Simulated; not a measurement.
**CuSe2 under changes of volume**

One of the cells (19.427 Å³/atom); the others are scaled copies at fixed shape and fractional positions:

```
Se Cu
1.0
     5.02520    0.00000    0.00000
     0.00000    6.19410    0.00000
     0.00000    0.00000    3.74470
Se Cu
4 2
Direct
  0.68350 0.11510 0.50000
  0.31650 0.88490 0.50000
  0.18350 0.38490 0.00000
  0.81650 0.61510 0.00000
  0.50000 0.50000 0.50000
  0.00000 0.00000 0.00000
```

* Program: an electronic-structure code
* Functional: PBE
* Potentials or basis: built-in PAW
* Cutoff: 420 eV (not typed: the program's choice for these potentials)
* k mesh: 6 × 5 × 7
* Occupations: fermi-dirac, width 0.05 eV
* Spin: no spin polarisation

```csv
volume (Å³/atom),energy over the lowest point (meV/atom),pressure (GPa),largest force (eV/Å)
18.261,42.58,8.5,0.748
18.650,24.76,6.3,0.609
19.038,12.11,4.3,0.479
19.427,4.08,2.5,0.360
19.815,0.19,0.8,0.251
20.204,0.00,-0.6,0.158
20.592,?,?,?
```

**Question.** What does the run at 20.592 Å³/atom give?

**Answer.** Energy over the lowest point 3.13 meV/atom; pressure -1.9 GPa; largest force 0.103 eV/Å.

Worked out: A Birch-Murnaghan fit of order 3 (a polynomial in V^(-2/3)) to the other rows has its minimum at 20.03 Å³/atom with B0 = V·E''(V) = 74 GPa and B' = 4.6 at fixed shape and positions, which overstates the stiffness. It gives 3.14 meV/atom at 20.592 Å³/atom, against the run's 3.13, and -dE/dV = -1.9 GPa, against -1.9.

Energies are extrapolated to zero smearing.

Caveats: the run has no spin polarisation.

Run times: 7 timed runs behind this (PBE single point; inputs of 6 atoms) took 12 to 16 s of wall time each (median 16 s), on 2 threads of Arm Neoverse V1. Launch command: `dft run input.yaml --threads 2 --pin off --max-ram 5120MiB --backend cpu --events-out ev --progress --plain --runs-dir out`. The hosts were shared, so the times are rough. The program was a development build.
